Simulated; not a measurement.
**How far is PAW off for TlBiS₂?**

```
CELL_PARAMETERS angstrom
2.05205 1.18475 7.29067
-2.05205 1.18475 7.29067
0.00000 -2.36950 7.29067
ATOMIC_POSITIONS crystal
Tl 0.50000 0.50000 0.50000
Bi 0.00000 0.00000 0.00000
S 0.26240 0.26240 0.26240
S 0.73760 0.73760 0.73760
```

Atoms are numbered in the order listed.

The cell is a measured one (Crystallography Open Database entry 2209681); the temperature and pressure of the measurement aren't taken into account, and nothing was relaxed.

No spin–orbit coupling, which matters for the heavy atoms here.

Methods: DFT, PBEsol, PAW with the program's default frozen-core files, scalar-relativistic; DFT, PBEsol, all-electron PAW with datasets made for the crystal, scalar-relativistic; DFT, PBEsol, all-electron LAPW, scalar-relativistic.

For PAW: a Γ-centred 8×8×8 k mesh, Fermi–Dirac smearing of 0.03 eV, cutoff 420 eV, no spin polarisation; the PAW files were made with PBE, and the program remakes their frozen cores for this functional. The crystal-made all-electron datasets (AE datasets) take a cutoff of 260 eV at this cell. LAPW targets a basis error of 1 meV/atom. The runs share mesh, smearing and spin set-up. Plane-wave (PAW) pressures include the program's estimate of the Pulay term.

Stress and pressure are positive in compression.

Spin–orbit coupling is left out, which moves gradients at and beside heavy atoms by some per cent and at worst by a factor of two.

Levels count from the top of the valence band.

| quantity | PAW | AE datasets | LAPW |
| --- | --- | --- | --- |
| pressure (GPa) | -0.61 | -0.59 | -0.59 |
| stress xx (GPa) | -0.63 | -0.61 | -0.61 |
| stress zz (GPa) | -0.57 | -0.56 | -0.56 |
| force on S3, z (eV/Å) | -0.075 | -0.077 | -0.077 |
| band gap (eV) | 0.252 | 0.252 | 0.252 |
| highest filled level at S2 (eV) | -0.971 | -0.971 | -0.971 |
| lowest empty level at S2 (eV) | 1.760 | 1.759 | 1.760 |
| highest filled level at T (eV) | -0.676 | -0.678 | -0.678 |
| lowest empty level at T (eV) | 1.191 | 1.192 | 1.192 |
| highest filled level at H0 (eV) | -1.266 | -1.267 | -1.267 |
| lowest empty level at H0 (eV) | 2.293 | 2.293 | 2.293 |
| largest principal field gradient Vzz at Tl1 (10²¹ V/m²) | -7.18 | ? | – |
| largest principal field gradient Vzz at Bi2 (10²¹ V/m²) | 1.63 | 1.76 | – |
| largest principal field gradient Vzz at S3 (10²¹ V/m²) | -0.53 | -0.53 | – |

(1) Give the missing entry: row "largest principal field gradient Vzz at Tl1 (10²¹ V/m²)", column "AE datasets".

Results:

(1) -7.45.

Time and hardware: 3 timed runs behind this (inputs of 4 atoms) needed 37 s to 2 min of wall time each, on one thread of Arm Neoverse V2. Launch command: `dft run input.yaml --threads 1 --pin off --max-ram 4096MiB --backend cpu --events-out ev --progress --plain --runs-dir out`. The hosts were shared, and the program was a development build.
